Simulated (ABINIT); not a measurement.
# BiTe3 (R3m) in ABINIT: settings compared

One crystal, BiTe3, is run at these levels: r2SCAN, PBE; tasks: band structure.

Everything below comes from runs of ABINIT 10.8.3 (patched build). Logs are shortened: lines on timing, memory, paths and dates and some standing lists are left out, and cuts for length are marked. The log counts tension as positive stress, the text compression.

### 1 The structure

It takes space group R3m (No. 160, trigonal). Conventional cell: a = 4.317 Å, b = 4.317 Å, c = 24.875 Å, α = 90.00°, β = 90.00°, γ = 120.00°. Around Bi (site symmetry 3m) lie 6 Te at 3.18 to 3.22 Å. Te (site symmetry 3m) has 3 Bi at 3.18 Å and 3 Te at 3.27 Å as nearest neighbours. Te (site symmetry 3m) has 3 Bi at 3.22 Å and 3 Te at 3.30 Å as nearest neighbours. Around Te (site symmetry 3m) lie 6 Te at 3.27 to 3.30 Å.

The cell comes from a database or a generator and needn't be the stable form of this composition.

### 2 Band structure, r2SCAN

File run.abi:

```
# Datasets: ground state, then fixed potential
ndtset 2

# Pseudopotentials
pp_dirpath "./"
pseudos "Bi.GGA_PBE-JTH.xml, Te.GGA_PBE-JTH.xml"

# Structure
acell 3*1.0
rprim
     4.0787833356     2.3548866567    15.6687178774
    -4.0787833356     2.3548866567    15.6687178774
     0.0000000000    -4.7097733135    15.6687178774
ntypat 2
znucl 83 52
natom 4
typat 1 2 2 2
xcart
     0.0000000000     0.0000000000    15.1096937062
     0.0000000000     0.0000000000     4.8460667032
     0.0000000000     0.0000000000     0.5652252012
     0.0000000000     0.0000000000    19.3156875810 Angstrom

# Plane-wave basis
ecut 26.0
pawecutdg 48.0

# Exchange and correlation
ixc -497498
usekden 1
pawxcdev 0

# Bands and occupations
occopt 3
tsmear 0.00183747

# SCF cycle
nstep 100

# Output
iomode 3
prtwf 0
prteig 0
prtebands 0
prtden1 1
prtkden1 1
prtvha1 1
prtvclmb1 1
prtpot1 1

# Dataset 1
kptopt1 1
ngkpt1 7 7 7
nshiftk1 1
shiftk1 0.0 0.0 0.0
nband1 21
tolvrs1 1.0e-7

# Dataset 2: bands along G-L-B1
iscf2 -2
getden2 1
getkden2 1
nband2 27
nbdbuf2 4
tolwfr2 1.0e-11
kptopt2 -2
ndivsm2 5
prteig2 1
prtvol2 -3
kptbounds2
     0.0000000000     0.0000000000     0.0000000000
     0.5000000000     0.0000000000     0.0000000000
     0.5000000000     0.1817251710    -0.1817251710
```

Potentials or basis: JTH PAW PBE v2.0.

On the command line:

```
mpirun --bind-to none -np 4 abinit run.abi > log 2>&1
```

run.abo:

```text
.Version 10.8.3 of ABINIT
 DATASET    1 : space group R3 m (#160); Bravais hR (rhombohedral)
================================================================================
 Values of the parameters that define the memory need for DATASET  1.
     intxc =       0    ionmov =       0      iscf =      17    lmnmax =      18
     lnmax =       6     mgfft =      80  mpssoang =       3    mqgrid =    3001
     natom =       4  nloc_mem =       2    nspden =       1   nspinor =       1
    nsppol =       1      nsym =       6    n1xccc =       1    ntypat =       2
    occopt =       3   xclevel =       2
       mpw =        5746          nfft =      512000          nkpt =          44
Pmy_natom=         1
 PAW method is used; the additional fine FFT grid is defined by:
   mgfftf=       108    nfftf =   1259712
================================================================================
================================================================================

 DATASET    2 : space group R3 m (#160); Bravais hR (rhombohedral)
================================================================================
 Values of the parameters that define the memory need for DATASET  2.
     intxc =       0    ionmov =       0      iscf =      -2    lmnmax =      18
     lnmax =       6     mgfft =      80  mpssoang =       3    mqgrid =    3001
     natom =       4  nloc_mem =       2    nspden =       1   nspinor =       1
    nsppol =       1      nsym =       6    n1xccc =       1    ntypat =       2
    occopt =       3   xclevel =       2
       mpw =        5728          nfft =      512000          nkpt =          14
Pmy_natom=         1
 PAW method is used; the additional fine FFT grid is defined by:
   mgfftf=       108    nfftf =   1259712
================================================================================
================================================================================

--------------------------------------------------------------------------------
------------- Echo of variables that govern the present computation ------------
--------------------------------------------------------------------------------
 -outvars: echo values of preprocessed input variables --------
            acell      1.0000000000E+00  1.0000000000E+00  1.0000000000E+00 Bohr
              amu      2.08980370E+02  1.27600000E+02
             ecut      2.60000000E+01 Hartree
           getden1          0
           getden2          1
          getkden1          0
          getkden2          1
             iscf1         17
             iscf2         -2
              ixc     -497498
           jdtset        1    2
           kptopt1          1
           kptopt2         -2
         kptrlatt        7    0    0      0    7    0      0    0    7
          kptrlen1     5.71029667E+01
          kptrlen2     3.00000000E+01
            natom           4
            nband1         21
            nband2         27
           nbdbuf1          0
           nbdbuf2          4
           ndtset           2
           ndivsm1          0
           ndivsm2          5
            ngfft          80      80      80
          ngfftdg         108     108     108
             nkpt1         44
             nkpt2         14
            nstep         100
             nsym           6
           ntypat           2
           occopt           3
        pawecutdg      4.80000000E+01 Hartree
         pawxcdev           0
        prtebands           0
           prteig1          0
           prteig2          1
          prtkden           1
           prtpot1          1
           prtpot2          0
         prtvclmb1          1
         prtvclmb2          0
           prtvha1          1
           prtvha2          0
           prtvol1          0
           prtvol2         -3
            prtwf           0
[... 420 lines left out ...]
 -2.8761E-01 -2.2592E-01 -2.1974E-01 -1.6958E-01 -1.5567E-01 -1.0236E-01
 -5.5565E-02 -9.3478E-03 -4.9525E-03  1.0206E-01  1.0476E-01  1.2475E-01
  1.4760E-01  1.6777E-01  2.0720E-01
 Non-SCF case, kpt   14 (  0.50000  0.18173 -0.18173), residuals and eigenvalues=
  2.95E-12  9.97E-12  5.42E-12  9.57E-12  2.95E-12  3.70E-12  9.41E-12  8.61E-12
  3.32E-12  7.91E-12  1.69E-12  9.86E-12  8.96E-12  9.34E-12  2.99E-12  8.68E-12
  4.84E-12  9.42E-12  5.83E-12  8.65E-12  7.74E-12  7.65E-12  7.19E-12  5.97E-11
  1.59E-10  8.69E-08  2.92E-07
 -1.0134E+00 -1.0133E+00 -1.0128E+00 -1.0126E+00 -1.0126E+00 -5.6239E-01
 -5.5782E-01 -5.5169E-01 -5.4378E-01 -3.1999E-01 -3.1911E-01 -2.9020E-01
 -2.8575E-01 -2.4175E-01 -2.3500E-01 -1.6217E-01 -1.4434E-01 -9.3795E-02
 -4.5980E-02 -1.7846E-02 -1.0778E-02  9.3334E-02  1.0167E-01  1.3645E-01
  1.5519E-01  1.7309E-01  1.8747E-01

Result for kinetic energy density :

--------------------------------------------------------------------------------
 Total kinetic energy density [Ha/Bohr^3]
)     Maximum=    9.9943E-02  at reduced coord.    0.5741    0.6481    0.6574
)     Minimum=    1.0538E-03  at reduced coord.    0.4074    0.3981    0.3981
   Integrated=    1.1808E+01
--------------------------------------------------------------------------------

--- !ResultsGS
iteration_state: {dtset: 2, }
comment   : Summary of ground state results
lattice_vectors:
- [  4.0787833,   2.3548867,  15.6687179, ]
- [ -4.0787833,   2.3548867,  15.6687179, ]
- [  0.0000000,  -4.7097733,  15.6687179, ]
lattice_lengths: [  16.36126,   16.36126,   16.36126, ]
lattice_angles: [ 28.872,  28.872,  28.872, ] # degrees, (23, 13, 12)
lattice_volume:   9.0299502E+02
convergence: {deltae:  0.000E+00, res2:  0.000E+00, residm:  9.974E-12, diffor:  0.000E+00, }
etotal    :   2.45929523E+01
entropy   :   0.00000000E+00
fermie    :  -1.35827668E-01
cartesian_stress_tensor: null
pressure_GPa: null
xred      :
- [  6.0744E-01,   6.0744E-01,   6.0744E-01, Bi]
- [  1.9482E-01,   1.9482E-01,   1.9482E-01, Te]
- [  2.2723E-02,   2.2723E-02,   2.2723E-02, Te]
- [  7.7652E-01,   7.7652E-01,   7.7652E-01, Te]
cartesian_forces: null
force_length_stats: {min: null, max: null, mean: null, }
...

 Integrated electronic density in atomic spheres:
 ------------------------------------------------
 Atom  Sphere_radius  Integrated_density
    1        2.41231         12.09157464
    2        2.31107          3.03880969
    3        2.31107          3.03839719
    4        2.31107          3.00772257

================================================================================

 ----iterations are completed or convergence reached----

 Mean square residual over all n,k,spin=   60.416E-13; max=  99.741E-13
 reduced coordinates (array xred) for    4 atoms
       0.607435000419      0.607435000419      0.607435000406
       0.194820000138      0.194820000138      0.194820000126
       0.022723000020      0.022723000020      0.022723000007
       0.776523000531      0.776523000531      0.776523000518

 cartesian coordinates (angstrom) at end:
    1     -0.00000000000000     0.00000000000000    15.10969370620000
    2     -0.00000000000000     0.00000000002183     4.84606670320000
    3     -0.00000000000000     0.00000000003094     0.56522520120000
    4      0.00000000000000    -0.00000000000895    19.31568758100000
 length scales=  1.000000000000  1.000000000000  1.000000000000 bohr
              =  0.529177210544  0.529177210544  0.529177210544 angstroms
 Eigenvalues (hartree) for nkpt=  14  k points:
 kpt#   1, nband= 27, wtk=  1.00000, kpt=  0.0000  0.0000  0.0000 (reduced coord)
  -1.01317   -1.01317   -1.01315   -1.01277   -1.01277   -0.64936   -0.57900   -0.57280
  -0.44570   -0.27196   -0.22015   -0.22015   -0.17904   -0.17904   -0.16827   -0.15465
  -0.15465   -0.14641   -0.07732   -0.07732   -0.03272    0.01325    0.09959    0.11082
   0.11082    0.13304    0.13649
 kpt#   2, nband= 27, wtk=  1.00000, kpt=  0.0625  0.0000  0.0000 (reduced coord)
  -1.01318   -1.01315   -1.01314   -1.01278   -1.01277   -0.64803   -0.57919   -0.57083
  -0.44822   -0.27086   -0.22229   -0.22228   -0.19762   -0.18914   -0.18413   -0.15085
  -0.13509   -0.13064   -0.07757   -0.07460   -0.03714    0.01749    0.08607    0.11155
   0.11540    0.13133    0.13423
 kpt#   3, nband= 27, wtk=  1.00000, kpt=  0.1250  0.0000  0.0000 (reduced coord)
  -1.01323   -1.01312   -1.01310   -1.01280   -1.01274   -0.64407   -0.57879   -0.56603
  -0.45553   -0.26817   -0.23343   -0.22774   -0.22356   -0.20970   -0.19501   -0.14342
  -0.12303   -0.11100   -0.07038   -0.06845   -0.04712    0.02819    0.06616    0.11549
   0.11907    0.13584    0.13704
 kpt#   4, nband= 27, wtk=  1.00000, kpt=  0.1875  0.0000  0.0000 (reduced coord)
  -1.01330   -1.01308   -1.01306   -1.01281   -1.01269   -0.63754   -0.57721   -0.55952
[... 39 lines left out ...]
  -1.01348   -1.01321   -1.01288   -1.01265   -1.01245   -0.57088   -0.56628   -0.54537
  -0.53345   -0.33436   -0.31530   -0.29261   -0.28245   -0.20961   -0.20086   -0.17520
  -0.16770   -0.11460   -0.06575   -0.00704   -0.00458    0.06932    0.09656    0.14752
   0.16167    0.18022    0.21794
 kpt#  13, nband= 27, wtk=  1.00000, kpt=  0.5000  0.1454 -0.1454 (reduced coord)
  -1.01340   -1.01330   -1.01280   -1.01263   -1.01254   -0.56449   -0.55914   -0.54977
  -0.54185   -0.32782   -0.31777   -0.29290   -0.28761   -0.22592   -0.21974   -0.16958
  -0.15567   -0.10236   -0.05556   -0.00935   -0.00495    0.10206    0.10476    0.12475
   0.14760    0.16777    0.20720
 kpt#  14, nband= 27, wtk=  1.00000, kpt=  0.5000  0.1817 -0.1817 (reduced coord)
  -1.01338   -1.01331   -1.01279   -1.01262   -1.01255   -0.56239   -0.55782   -0.55169
  -0.54378   -0.31999   -0.31911   -0.29020   -0.28575   -0.24175   -0.23500   -0.16217
  -0.14434   -0.09380   -0.04598   -0.01785   -0.01078    0.09333    0.10167    0.13645
   0.15519    0.17309    0.18747

== END DATASET(S) ==============================================================
================================================================================

 -outvars: echo values of variables after computation  --------
            acell      1.0000000000E+00  1.0000000000E+00  1.0000000000E+00 Bohr
           etotal1     2.4592952291E+01
            fcart1     3.9932579604E-19 -5.4281367889E-19 -1.2780845790E-03
                      -1.1815609190E-18  1.1133334700E-18  3.7510302774E-03
                       6.1359564765E-19 -1.4105958457E-19 -2.5713589057E-03
                       1.6863947529E-19 -4.2946020650E-19  9.8413207253E-05
            rprim      4.0787833356E+00  2.3548866567E+00  1.5668717877E+01
                      -4.0787833356E+00  2.3548866567E+00  1.5668717877E+01
                       0.0000000000E+00 -4.7097733135E+00  1.5668717877E+01
           strten1     2.6635342164E-05  2.6635342676E-05  3.6823030612E-05
                       3.0920611122E-14  0.0000000000E+00  0.0000000000E+00
           xangst     -1.1780130054E-17  2.0791155055E-16  1.5109693706E+01
                      -2.6359660660E-17  2.1834956936E-11  4.8460667032E+00
                      -3.4120806087E-18  3.0941973868E-11  5.6522520120E-01
                       2.5945343031E-17 -8.9473461006E-12  1.9315687581E+01
             xred      6.0743500042E-01  6.0743500042E-01  6.0743500041E-01
                       1.9482000014E-01  1.9482000014E-01  1.9482000013E-01
                       2.2723000020E-02  2.2723000020E-02  2.2723000007E-02
                       7.7652300053E-01  7.7652300053E-01  7.7652300052E-01
 Calculation completed.
```

It took 16 min on 4 MPI ranks of Intel Xeon Platinum 8488C (Sapphire Rapids), shared host; peak memory 3.4 GiB.

Results:

| Item | Value |
| --- | --- |
| Free energy | 669.2083 eV |
| Pressure | -0.9 GPa |
| Largest force | 0.193 eV/Å |
| Band gap on the k mesh | none (metal or under the smearing width) |
| Valence electrons inside the program's atomic spheres | Bi 12.09; Te 3.04, 3.01 |

Forces on the atoms (eV/Å):
```
Bi   0.000  0.000 -0.066
Te   0.000  0.000  0.193
Te   0.000  0.000 -0.132
Te   0.000  0.000  0.005
```

Stress tensor (GPa, compression positive):
```
-0.78  0.00  0.00
 0.00 -0.78  0.00
 0.00  0.00 -1.08
```

Levels at the corners of the path, in eV from the Fermi level:
```csv
point,band 13,band 14,band 15,band 16,band 17,band 18,band 19,band 20,band 21,band 22
Γ,-1.18,-1.18,-0.88,-0.51,-0.51,-0.29,1.59,1.59,2.81,4.06
L,-3.01,-2.46,-2.13,-0.86,-0.69,0.54,1.87,2.61,2.84,4.39
B1,-4.08,-2.88,-2.70,-0.72,-0.23,1.14,2.44,3.21,3.40,6.24
```

Caveat: totals of a meta-GGA on PAW files have another zero than those of a GGA; the PAW data sets were made with another functional, which shifts forces and pressure a little; spin-orbit coupling is left out, which moves the levels of the heavy elements.

[end of part 1 of 2]
